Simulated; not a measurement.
AlHSO5 — ¹⁷O NMR of the central transition

Cell: a Materials Project structure (computed, not necessarily an observed phase), taken as it stands.

Space group C2/c (No. 15); a = 7.1572, b = 7.2549, c = 7.0754 Å, β = 119.00°.

| site | Wyckoff | site symmetry | x | y | z |
| --- | --- | --- | --- | --- | --- |
| Al | 4b | -1 | 0.5000 | 0.0000 | 0.0000 |
| H | 4e | 2 | 0.5000 | 0.7806 | 0.2500 |
| S | 4e | 2 | 0.5000 | 0.3691 | 0.2500 |
| O7 | 8f | 1 | 0.1873 | 0.9920 | 0.3495 |
| O11 | 8f | 1 | 0.5095 | 0.2510 | 0.0834 |
| O15 | 4e | 2 | 0.5000 | 0.9152 | 0.2500 |

One atom of each set is listed; the run and its k-mesh use a cell of 16 atoms with edges of 5.10, 5.10, 7.08 Å.

Level of theory: DFT, PBE, plane waves and PAW, scalar-relativistic, 420 eV cutoff, Γ-centred 5×5×4 k-points, Fermi–Dirac smearing 0.02 eV.

¹⁷O has I = 5/2 and Q = -25.58 mb (Pyykkö 2018); at 18.8 T its Larmor frequency is ν₀ = 108.6 MHz. Only the quadrupole interaction is simulated: positions count from each site's isotropic chemical shift, and J coupling is left out, as are shift anisotropy and dipolar coupling, which fast spinning averages.

**Question.** Give C_Q, η, the quadrupolar product P_Q = |C_Q|(1 + η²/3)^½, the second-order isotropic shift and the breadth of the pattern (fast magic-angle spinning) for each O site.

**Answer.** 

| site | first shell | C_Q (MHz) | η | P_Q (MHz) | δ_QIS (ppm) | breadth (kHz) |
| --- | --- | --- | --- | --- | --- | --- |
| O7 | 1 S at 1.47 Å, 1 Al at 1.96 Å, angle 144° | -9.20 | 0.11 | 9.22 | -43.3 | 10.4 |
| O11 | 1 S at 1.49 Å, 1 Al at 1.91 Å, angle 142° | -9.10 | 0.09 | 9.11 | -42.3 | 10.1 |
| O15 | 1 H at 0.98 Å, 2 Al at 1.87 Å | 7.77 | 0.86 | 8.66 | -38.2 | 9.32 |

δ_QIS = −(ν_Q²/30ν₀²)[I(I+1) − 3/4](1 + η²/3) × 10⁶ ppm with ν_Q = 3|C_Q|/[2I(2I−1)]; it falls as 1/B₀² in ppm, and the breadth as 1/B₀ in kHz.

At O7 and O11 V_zz points along the shorter of its two bonds, to S (within 6°) in each case.

The largest force is 0.3 eV/Å, so the atoms aren't at the calculated equilibrium and relaxing them would move these values.

Cost: the run behind this (16 atoms in its input) needed 22 s (wall time) on one thread of Arm Neoverse V2. The command was `dft run input.yaml --threads 1 --pin off --max-ram 2560MiB --backend cpu --events-out ev --progress --plain --runs-dir out`. The host was shared, and the program was a development build.
